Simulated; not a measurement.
# BaAlSn: how the free axis answers a strain

BaAlSn, P-6m2, a = 4.679 Å, c = 5.177 Å. The structure is a Materials Project entry; whether it is the stable form wasn't checked. The program: PBE, PAW, 420 eV, Γ-centred 12×12×8 mesh on 3 atoms, Gaussian smearing 0.10 eV; no spin polarisation. Series: biaxial strain in the a-b plane, c and atoms relaxed; x is the strain in per cent. y is the change of c in per cent of 5.177 Å.

| x (%) | y (%) |
| --- | --- |
| -4.5 | 2.92 |
| -3.0 | 1.98 |
| -1.5 | 0.99 |
| 0.0 | 0.00 |
| 1.5 | -0.97 |
| 3.0 | ? |
| 4.5 | -2.88 |

Fit y = c1 x + c2 x² to the other rows, say what c1 measures, and predict the missing y.

Least squares on the rows shown. y = −0.6471 x + 0.001320 x². With no stress along c, c1 = −2C13/C33 = -0.647. At x = 3.0 the fit asked for gives -1.93 %. The run gave -1.94 %, so the fit is 0.01 % too high, within the rms miss on the fitted rows (0.02 %).

Wall-clock times with 3 atoms in the input, where recorded: PBE single point, 20 s; PBE cell relaxation (6 runs), 46 to 68 s each. They ran on one thread (processor not recorded). This isn't a like-for-like benchmark. The program was a development build.
